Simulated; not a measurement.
# Hf: the effect of target pressure

Hf:

```
CELL_PARAMETERS angstrom
-1.80500 1.80500 1.80500
1.80500 -1.80500 1.80500
1.80500 1.80500 -1.80500
ATOMIC_POSITIONS crystal
Hf 0.00000 0.00000 0.00000
```

This isn't the form of Hf at room conditions, which is hcp.

Alike in all runs:

- Program: an electronic-structure code
- Task: relaxation of cell and atoms
- Functional: PBEsol
- Potentials or basis: built-in PAW
- Cutoff: 420 eV (not typed: the program's choice for these potentials)
- k mesh: 10 × 10 × 10
- Occupations: fermi-dirac, width 0.05 eV
- Spin: no spin polarisation

Each run relaxes the cell or the atoms first.

```csv
target pressure,relaxed volume (Å³/atom)
0 GPa,21.30
2 GPa,20.91
5 GPa,20.38
10 GPa,19.59
20 GPa,18.25
30 GPa,?
```

What does the run with target pressure 30 GPa give?

Relaxed volume 17.28 Å³/atom.

Worked out: In Murnaghan's law V^(-B') rises as a straight line in P. The other rows fit best with B' = 2.2, V0 = 21.29 Å³/atom and B0 = 109 GPa, which gives 17.17 Å³/atom at 30 GPa, against the run's 17.28.

Caveats: the plane-wave basis is chosen anew once the cell has moved, so the energies of steps on either side of that aren't comparable; the PAW data sets come from PBE, with cores solved anew for the run's functional, which leaves a small shift of forces and pressure; the volume moved by over 15 % (some runs).

Run times: 6 timed runs behind this (PBEsol cell relaxation) took 2.9 to 3.9 s of wall time each (median 3 s), on 2 threads of Arm Neoverse V2. Launch command: `dft run input.yaml --threads 2 --pin off --max-ram 5632MiB --backend cpu --events-out ev --progress --plain --runs-dir out`. The hosts were shared with other jobs. The program was a development build.
